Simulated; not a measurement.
Input for the program (plane-wave DFT, PAW):

```yaml
crystal:
  lattice:
    - [3.1933292118, 0.0, 0.12968756]
    - [0.0, 3.9620107627, 0.0]
    - [-1.2756608847, 0.0, 5.2308255764]
  atoms:
    - { symbol: Zr, position: [0.354740866, 0.7559910378, 0.1874563656] }
    - { symbol: Zr, position: [0.645259134, 0.2559910378, 0.8125436344] }
    - { symbol: Cu, position: [0.0824560075, 0.7440089622, 0.6214247918] }
    - { symbol: Cu, position: [0.9175439925, 0.2440089622, 0.3785752082] }
basis:
  ecutwfc: 420
kpoints:
  mp_grid: { grid: [14, 10, 8] }
hamiltonian:
  xc: pbe
scf:
  occupations: { method: gaussian, width: 0.1 }
output:
  forces: true
  stress: true
  eigenvalues: true
```

It can be run as
```bash
dft run input.yaml --threads 1 --pin off --backend cpu --events-out ev --progress --plain --runs-dir out  # memory cap (--max-ram) not shown
```

All numbers below come from DFT PBE, scalar-relativistic, plane waves, PAW.

Part of what the program printed, abridged:

```
Pseudopotentials: kind: paw
Pseudopotential: Zr, paw, valence charge 12, recommended cutoff 420 eV (normal)
Pseudopotential: Cu, paw, valence charge 19, recommended cutoff 420 eV (normal)
Functional definition: PBE
Crystal: 4 atoms, lattice volume = 66.836 Å³
Basis set: ecut = 420 eV, 1321 PW (Γ), exchange–correlation on 48×54×72 points (8 copies of the dense FFT grid, shifted against one another)
Bands: 38, of which v1, the nominal top of the filled ones, is band 31 counted from 1 (30 counted from 0)
Symmetry: 2 space group operations
Space group: P21 (ITA 4), of the structure as read, at distance tolerance 4.1e-5 Å
k-points: 348 of 1120 (time reversal used)
Initial density: superposition of atomic densities (neutral atoms: chi_scale 0, normalization atom), corrected by the library's trained network
Initial wavefunctions: pseudopotential atomic-orbital guess
Functional: x = pbe(κ = 0.804, μ = 0.21951497), c = pbe(β = 0.06672455)
SCF iter   1: F=—  HF=-21618.344702 eV  |F-HF|=—  |Δ(HF+E_count)|=         —  Δρ=3.46e-3  dr2=5.14e-3  ethr=1.77e-3  ⟨swp⟩=4.6  Hψ=41734  notcnv=0
SCF iter   2: F=—  HF=-21618.345080 eV  |F-HF|=—  |Δ(HF+E_count)|=   3.78e-4  Δρ=2.10e-3  dr2=1.94e-3  ethr=8.29e-6  ⟨swp⟩=2.0  Hψ=23920  notcnv=0
SCF iter   3: F=—  HF=-21618.345278 eV  |F-HF|=—  |Δ(HF+E_count)|=   1.98e-4  Δρ=2.70e-4  dr2=3.47e-5  ethr=3.13e-6  ⟨swp⟩=2.0  Hψ=18490  notcnv=0
SCF iter   4: F=—  HF=-21618.345289 eV  |F-HF|=—  |Δ(HF+E_count)|=   1.09e-5  Δρ=1.11e-4  dr2=6.42e-6  ethr=5.59e-8  ⟨swp⟩=2.5  Hψ=19124  notcnv=0
SCF iter   5: F=—  HF=-21618.345290 eV  |F-HF|=—  |Δ(HF+E_count)|=   5.27e-7  Δρ=1.01e-4  dr2=3.73e-6  ethr=1.04e-8  ⟨swp⟩=2.0  Hψ=17938  notcnv=0
SCF iter   6: F=—  HF=-21618.345289 eV  |F-HF|=—  |Δ(HF+E_count)|=   5.06e-7  Δρ=2.04e-5  dr2=1.76e-7  ethr=6.02e-9  ⟨swp⟩=2.0  Hψ=16405  notcnv=0
SCF iter   7: F=-21618.345289 eV  HF=-21618.345289 eV  |F-HF|=3.61e-8  |Δ(HF+E_count)|=   1.49e-8  Δρ=7.88e-6  dr2=2.81e-8  ethr=1.61e-10  ⟨swp⟩=6.5  Hψ=42829  notcnv=0
SCF 1 converged in 7 iterations: F = -21618.345289 eV  dr2 = 2.81e-8
SCF converged after 7 iterations
Free energy (F): -21618.345289 eV
Harris-Foulkes:  -21618.345289 eV  (|F-HF|=3.61e-8)
Internal energy: -21618.328974 eV  (E = F + TS)
E sigma→0 (E₀):  -21618.337132 eV
Entropy (-TS):   -0.016315 eV (-4.079 meV/atom)
Fermi energy:    15.754245 eV
--- Per-component energies (eV) ---
  E_band       = -929.791207
  E_kinetic    = 1269.864540
  E_local      = -11365.793245  (includes V_loc(G=0)·N_el)
  E_nonlocal   = 925.548293
  E_hartree    = 4950.336206
  E_xc         = -505.860779
  E_vxc        = -617.577025  (∫ρ·V_xc dr)
  E_paw        = -9221.800987  (= ΣΔE_a)
  E_vpaw       = -1042.525617  (= ΣTr[D̂ρ^β])
  E_aug_tail   = 0.000630  (compensation charges beyond the density's cutoff)
  E_ewald      = -7670.623631
  E_smearing   = -0.016315  (= −TS)
--- Forces (eV/Å), atoms counted from 1 ---
  atom   1  Zr    -0.20436712    -0.23574506    -0.10155718
  atom   2  Zr     0.20436712    -0.23574506     0.10155718
  atom   3  Cu    -0.32018806     0.23574468     0.88258203
  atom   4  Cu     0.32018806     0.23574468    -0.88258203
--- Stress (GPa, compression-positive) ---
        7.309382       0.000000      -3.073466
        0.000000      10.086155       0.000000
       -3.073465       0.000000       7.415846
  P = ⅓ Tr σ = 8.2705 GPa (82.705 kbar)
--- Band table (eV; the first three rows and the last of 348) ---
  k-point 0: bands = ["-97.4582", "-97.4456", "-54.8777", "-54.8314", "-54.8190", "-54.7896", "-54.7621", "-54.7529", "-32.8991", "-32.7991", "-11.1438", "-11.0790", "-10.7462", "-10.7418", "-10.6838", "-10.5601", "8.2978", "11.1796", "11.4954", "11.6409", "11.7401", "11.9750", "12.3519", "12.4716", "12.7580", "12.7703", "12.7756", "12.8112", "14.9621", "14.9900", "15.4371", "16.4376", "18.2920", "18.3599", "18.5692", "18.7037", "19.2115", "19.5833"]
  k-point 1: bands = ["-97.4582", "-97.4456", "-54.8777", "-54.8314", "-54.8190", "-54.7896", "-54.7621", "-54.7529", "-32.8983", "-32.7998", "-11.1360", "-11.0766", "-10.7568", "-10.7444", "-10.6835", "-10.5595", "8.3992", "11.2222", "11.4661", "11.6500", "11.6729", "11.9703", "12.3299", "12.4619", "12.7395", "12.7697", "12.7869", "12.7883", "14.8348", "15.0204", "15.4683", "16.4476", "17.9789", "18.1139", "18.6555", "18.6868", "19.2776", "19.7486"]
  k-point 2: bands = ["-97.4582", "-97.4456", "-54.8777", "-54.8314", "-54.8190", "-54.7896", "-54.7621", "-54.7529", "-32.8964", "-32.8017", "-11.1154", "-11.0706", "-10.7839", "-10.7509", "-10.6834", "-10.5579", "8.6844", "11.2818", "11.4113", "11.4627", "11.6874", "11.9589", "12.2773", "12.4467", "12.6811", "12.7311", "12.7811", "12.8064", "14.6341", "15.0347", "15.5660", "16.4779", "17.2509", "17.9894", "18.6976", "18.7843", "19.1582", "19.9115"]
  k-point 347: bands = ["-97.4518", "-97.4518", "-54.8567", "-54.8567", "-54.8085", "-54.8085", "-54.7538", "-54.7538", "-32.7966", "-32.7966", "-11.2523", "-11.2523", "-10.9348", "-10.9348", "-10.7588", "-10.7588", "11.1553", "11.1553", "11.5503", "11.5503", "12.0475", "12.0475", "12.5283", "12.5283", "13.1201", "13.1201", "13.4262", "13.4262", "14.7344", "14.7344", "15.2680", "15.2680", "16.3020", "16.3020", "19.0835", "19.0835", "20.3351", "20.3351"]
```

Self-consistency was reached.

Timing: the PBE single point behind this (4 atoms in its input) needed 33 s on one thread (processor not recorded). The program was a development build.
